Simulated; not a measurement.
Sensitivity of the gradients in YPO₄ to the input

Cell: a structure deposited in the COD.

```cif
data_YPO4
_symmetry_space_group_name_H-M 'I4_1/amd:1'
_symmetry_Int_Tables_number 141
_cell_length_a 6.8817
_cell_length_b 6.8817
_cell_length_c 6.0177
_cell_angle_alpha 90.000
_cell_angle_beta 90.000
_cell_angle_gamma 90.000
loop_
_atom_site_label
_atom_site_type_symbol
_atom_site_symmetry_multiplicity
_atom_site_Wyckoff_symbol
_atom_site_fract_x
_atom_site_fract_y
_atom_site_fract_z
Y Y 4 a 0.0000 0.5000 0.2500
P P 4 b 0.0000 0.0000 0.5000
O O 16 h 0.0000 0.1751 0.3397
```

One atom of each set is listed; the run and its k-mesh use a cell of 12 atoms with edges of 5.72, 5.72, 5.72 Å.

Reference run. Computed with an electronic-structure code: DFT, PBE, plane waves and PAW, scalar-relativistic, 420 eV cutoff, Γ-centred 5×5×5 k-points, Fermi–Dirac smearing 0.02 eV.

**Question.** The input is changed as follows: `scf.occupations.method`: fermi_dirac → methfessel_paxton; `scf.occupations.width`: 0.02 → 0.3. What happens to V_zz (10²¹ V/m²) and η?

**Answer.** 

```tsv
site	V_zz reference	η reference	V_zz changed	η changed
Y	-2.74	0.00	-2.74	0.00
P	-0.75	0.00	-0.75	0.00
O	8.90	0.17	8.90	0.17
```

All printed values agree. The gap of 6.0 eV is far wider than the smearing, so the levels stay full or empty whatever the smearing's form; with a small gap this would fail. SCF iterations: 6 and 6.

On the reference run: At this cell the PBE pressure is 6 GPa, so with PBE the cell would grow if it were relaxed. The largest force is 0.3 eV/Å, so the atoms aren't at the calculated equilibrium and relaxing them would move these values. Without spin–orbit coupling (the program notes it for Y) the gradients can shift by some per cent, and by up to a factor of two, as the program warns.

Of two timed runs behind this (inputs of 12 atoms), the shorter took 12 s of wall time and the longer 13 s, on one thread of Arm Neoverse V2. Launch command: `dft run input.yaml --threads 1 --pin off --max-ram 2560MiB --backend cpu --events-out ev --progress --plain --runs-dir out`. The hosts were shared with other jobs. The program was a development build.
